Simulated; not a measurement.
## Stiffness of CaCd from strained cells

```yaml
crystal:
  lattice:
    - [3.80926, 0.00000, 0.00000]
    - [0.00000, 3.80926, 0.00000]
    - [0.00000, 0.00000, 3.80926]
  atoms:
    - { symbol: Ca, position: [0.00000, 0.00000, 0.00000] }
    - { symbol: Cd, position: [0.50000, 0.50000, 0.50000] }
```

Atoms are numbered in the order listed.

Conventional cell: a = 3.809 Å, b = 3.809 Å, c = 3.809 Å, α = 90.00°, β = 90.00°, γ = 90.00°. Ca (atom 1) has 8 Cd at 3.30 Å as nearest neighbours. Cd (atom 2) is surrounded by 8 Ca at 3.30 Å.

The cell is the one relaxed in the Materials Project (mp-1073), not relaxed further here; entries there can be hypothetical.

All numbers below come from DFT, PBEsol, all-electron LAPW, scalar-relativistic.

Numerical set-up: a Γ-centred 10×10×10 k mesh, Fermi–Dirac smearing of 0.05 eV, basis error target 0.5 meV/atom, no spin polarisation.

The unstrained cell is at -1.04 GPa. Large strains and very small stresses are left out. Each strain is applied once, with fractional coordinates held (clamped ions), and σ below is the change of stress, positive in tension. One finite strain gives stress–strain coefficients at this pressure with an error of the order of the strain times third-order constants, a few per cent for each per cent of strain. In a metal the k mesh adds noise of tens of per cent to soft shears.

**Question.** Estimate the stiffness probed by this change, and the stress that it gives: xy engineering shear strain of +4 %.

**Answer.** σxy = 1.23 GPa and γxy = 2εxy = 0.0400, so C44 (clamped ions) = σxy/γxy = 31 GPa.

**Question.** Estimate the stiffness probed by this change, and the stress that it gives: xy engineering shear strain of -1 %.

**Answer.** σxy = -0.31 GPa and γxy = 2εxy = -0.0100, so C44 (clamped ions) = σxy/γxy = 31 GPa.

Run times: 3 timed runs behind this (inputs of 2 atoms) took 15 to 28 s of wall time each, on one thread of Arm Neoverse V2 (where recorded). Launch command of the longest: `dft run input.yaml --threads 1 --pin off --max-ram 2048MiB --backend cpu --events-out ev --progress --plain --runs-dir out`. Some hosts were shared, so the times are rough. The program was a development build.
